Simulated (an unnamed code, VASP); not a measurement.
TaS: VASP beside the unnamed code

```
Ta S
1.0
     3.46353    0.00000    0.00000
    -1.73176    2.99950    0.00000
     0.00000    0.00000    2.99050
Ta S
1 1
Direct
  0.66667 0.33333 0.00000
  0.00000 0.00000 0.50000
```

Alike in both runs: task single point; functional LDA; k mesh 18 × 18 × 16; occupations gaussian, width 0.15 eV; no spin polarisation.

```csv
,VASP,unnamed code
version,VASP 6.6.1,unnamed code
potentials or method,"VASP PAW LDA potentials, release 64 (Ta_pv, S)","scalar-relativistic, plane waves, PAW"
plane-wave cutoff (eV),520,420
valence electrons in the cell,17,19
```

The unnamed code gave:

* gap on the k mesh at the Fermi level (eV): none
* pressure (GPa): -4.8
* largest component of the traceless stress (GPa): 17.35

**Question.** Estimate VASP's values.

**Answer.** gap on the k mesh at the Fermi level (eV): none; pressure (GPa): -4.1; largest component of the traceless stress (GPa): 17.47.

A gap of «none» marks a metal or a gap that the smearing closes. The two sets of potentials don't hold the same shells in valence.

The runs have no spin-orbit coupling, so splittings on Ta are missing.
